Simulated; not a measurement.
PbI2 under changes of volume

One of the cells (41.788 Å³/atom); the others are scaled copies at fixed shape and fractional positions:

```
Pb I
1.0
     4.55500    0.00000    0.00000
    -2.27750    3.94475    0.00000
     0.00000    0.00000    6.97700
Pb I
1 2
Direct
  0.00000 0.00000 0.00000
  0.66667 0.33333 0.73500
  0.33333 0.66667 0.26500
```

| Quantity | Value |
| --- | --- |
| Program | unnamed code |
| Functional | PBE |
| Potentials or basis | all-electron LAPW, scalar-relativistic |
| Cutoff | 178 eV (chosen from the basis error) |
| Basis error allowed | 0.001 eV/atom |
| k mesh | 7 × 7 × 4 |
| Occupations | fermi-dirac, width 0.05 eV |
| Spin | no spin polarisation |

```csv
volume (Å³/atom),energy over the lowest point (meV/atom),pressure (GPa),gap on the mesh (eV),largest force (eV/Å)
39.281,60.64,4.1,2.15,0.519
40.117,41.66,3.2,2.17,0.395
40.953,26.74,2.5,2.19,0.280
41.788,15.47,1.8,2.22,0.173
42.624,?,?,?,?
43.460,2.40,0.7,2.25,0.017
44.296,0.00,0.2,2.26,0.102
```

**Question.** What does the run at 42.624 Å³/atom give?

**Answer.** Energy over the lowest point 7.47 meV/atom; pressure 1.2 GPa; gap on the mesh 2.23 eV; largest force 0.074 eV/Å.

Worked out: A Birch-Murnaghan fit of order 3 (a polynomial in V^(-2/3)) to the other rows has its minimum at 44.71 Å³/atom, just outside them, with B0 = V·E''(V) = 23 GPa and B' = 4.6 at fixed shape and positions, which overstates the stiffness. It gives 7.46 meV/atom at 42.624 Å³/atom, against the run's 7.47, and -dE/dV = 1.2 GPa, against 1.2. A parabola through the other rows of the gap, of slope 0.849 eV per unit of ln V (its deformation potential) there, gives 2.23 eV, against the run's 2.23.

Energies are extrapolated to zero smearing.

Caveats: spin-orbit coupling is left out, which as a rule narrows the gap of such compounds by several tenths of an eV; an odd mesh through Γ misses points on the zone boundary, where band edges often lie; this functional lacks dispersion, which binds the layers, so the pressure and a relaxed spacing across them are unreliable.

Timing: 7 timed runs behind this (PBE single point; inputs of 3 atoms) took 12 to 14 s of wall time each (median 13 s), on 2 threads of Arm Neoverse V1. Launch command: `dft run input.yaml --threads 2 --pin off --max-ram 6144MiB --backend cpu --events-out ev --progress --plain --runs-dir out`. The hosts were shared, so the times are rough. The program was a development build.
